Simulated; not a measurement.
# Field gradients of Ba2H6Pt from run to run

Cell of run 1: a computed structure from the Materials Project (it need not be an observed phase), atoms as given.

Space group Cmce (No. 64); a = 14.5929, b = 6.0235, c = 6.0225 Å.

| site | Wyckoff | site symmetry | x | y | z |
| --- | --- | --- | --- | --- | --- |
| Ba | 8d | 2.. | 0.6415 | 0.0000 | 0.0000 |
| H5 | 8e | .2. | 0.7500 | 0.7505 | 0.2500 |
| H9 | 8d | 2.. | 0.8865 | 0.0000 | 0.0000 |
| H13 | 8f | m.. | 0.0000 | 0.8035 | 0.1944 |
| Pt | 4a | 2/m.. | 0.0000 | 0.0000 | 0.0000 |

One atom of each set is listed; the run and its k-mesh use a cell of 18 atoms with edges of 7.89, 7.89, 6.02 Å.

All runs are DFT with the program (plane waves and PAW, scalar-relativistic unless spin–orbit coupling is named, Γ-centred meshes, Fermi–Dirac smearing where given) in this cell.

Run 1: PBE, atoms as given; 420 eV, 6×6×5 k-points, smearing 0.05 eV.
Run 2: r2SCAN, atoms as given; 500 eV, 6×6×5 k-points, smearing 0.05 eV.
Run 3: LDA, atoms as given; 420 eV, 6×6×5 k-points, smearing 0.05 eV.

| run | Ba V_zz (η) | H9 V_zz (η) | H13 V_zz (η) | Pt V_zz (η) |
| --- | --- | --- | --- | --- |
| 1 | 1.29 (0.10) | 1.15 (0.03) | 1.00 (0.05) | 55.9 (0.10) |
| 2 | ? | ? | ? | ? |
| 3 | 1.25 (0.11) | 1.13 (0.03) | 0.98 (0.05) | 55.6 (0.10) |

V_zz in 10²¹ V/m²; 4 of the 5 sets of like atoms are followed.

**Question.** Estimate the row of run 2.

**Answer.** Ba: 1.45 (0.08); H9: 1.15 (0.03); H13: 0.99 (0.05); Pt: 62.7 (0.08). It lies nearest to run 1, from whose tensors on these sites it differs by 6.76 at most (largest principal value of the difference, on Pt).

Leaving out spin–orbit coupling shifts gradients on Pt by a few per cent, and by more where contributions nearly cancel. With these PAW files V_zz is typically within 2 to 3 % of all-electron values, but misses above 10 % occur on Pt.

Run times: 3 timed runs behind this (inputs of 18 atoms) needed 57 s to 2.2 min of wall time each, on one thread of Arm Neoverse V1. Launch command: `dft run input.yaml --threads 1 --pin off --max-ram 2560MiB --backend cpu --events-out ev --progress --plain --runs-dir out`. The hosts were shared with other jobs. The program was a development build.
